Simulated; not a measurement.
**HgWO₄: input and output**

The input, for the program (plane waves, PAW):

```yaml
crystal:
  lattice:
    - [0.0, 6.030356, 0.0]
    - [5.710778, -3.015178, 0.0]
    - [2.034794, 0.0, -4.747076]
  atoms:
    - { symbol: W, position: [0.1868, 1.0, 0.75] }
    - { symbol: W, position: [0.8132, 0.0, 0.25] }
    - { symbol: Hg, position: [0.5, 0.5, 0.0] }
    - { symbol: Hg, position: [0.0, 0.5, 0.5] }
    - { symbol: O, position: [0.1884, 0.1932, 0.9709] }
    - { symbol: O, position: [0.9952, 0.8068, 0.5291] }
    - { symbol: O, position: [0.8116, 0.8068, 0.0291] }
    - { symbol: O, position: [0.0048, 0.1932, 0.4709] }
    - { symbol: O, position: [0.4811, 0.2302, 0.5277] }
    - { symbol: O, position: [0.2509, 0.7698, 0.9723] }
    - { symbol: O, position: [0.5189, 0.7698, 0.4723] }
    - { symbol: O, position: [0.7491, 0.2302, 0.0277] }
  symmetry: { tolerance: 0.0003 }
kpoints:
  mp_grid: { grid: [5, 5, 5], shift: [0, 0, 0] }
  band_path:
    path:
      - [0.0, 0.0, 0.0]
      - [0.66499065, -0.33249532, 0.0]
      - [0.33500935, -0.66750468, 0.0]
      - [0.0, -0.5, 0.0]
      - [0.0, 0.0, 0.0]
      - [0.0, -0.5, -0.5]
      - [0.47875633, -0.73937816, -0.5]
      - [0.52124367, -0.26062184, -0.5]
      - [0.0, 0.0, -0.5]
      - [0.0, 0.0, 0.0]
      - [0.5, -0.5, -0.5]
    npoints: 6
magnetization:
  spin_polarized: false
scf:
  occupations: { method: fermi_dirac }
  lower_state_search: "off"
  max_iter: 200
hamiltonian:
  pseudopotentials: { kind: paw }
  xc: pbe
basis:
  ecutwfc: 420
  fft_grid_basis: typed
output:
  forces: true
  stress: true
  eigenvalues: true
  bader: true
  populations: true
  elf: true
  write_potential: true
  volumetric_format: npy
  dos:
    e_range: [-12, 8]
    de: 0.05
    projected: { site_lists: { Hg: [Hg], O: [O], W: [W] } }
checkpoint:
  read: saved_state
```

The run starts from an earlier solution of this cell. 

Excerpt of what it printed:

```
Free energy (F): -52934.7835 eV
Harris-Foulkes:  -52934.7835 eV  (|F-HF|=1.18e-7)
Internal energy: -52934.7835 eV  (E = F + TS)
E sigma→0 (E₀):  -52934.7835 eV
Entropy (-TS):    0.0000 eV (-0.000 meV/atom)
Fermi energy:    9.9755 eV
--- Stress (GPa, compression-positive) ---
        4.7668       0.0000       1.6615
        0.0000       6.2612       0.0000
        1.6615       0.0000       5.9605
  P = ⅓ Tr σ = 5.6629 GPa (56.629 kbar)
--- Bader charges: 12 sites ---
  site symbol  charge [e]  shift [e]
     0      W      2.9253     0.0077
     1      W      2.9253     0.0077
     2     Hg      1.1371     0.0007
     3     Hg      1.1371     0.0007
     4      O     -1.0857     0.0007
     5      O     -1.0857     0.0007
     6      O     -1.0857     0.0007
     7      O     -1.0857     0.0007
     8      O     -0.9455     0.0035
     9      O     -0.9455     0.0035
    10      O     -0.9455     0.0035
    11      O     -0.9455     0.0035
```

Origin: a database entry at a rescaled volume.

Time and hardware: the run behind this (12 atoms in its input) took 3.9 min of wall time on one thread (processor not recorded). The program was a development build.
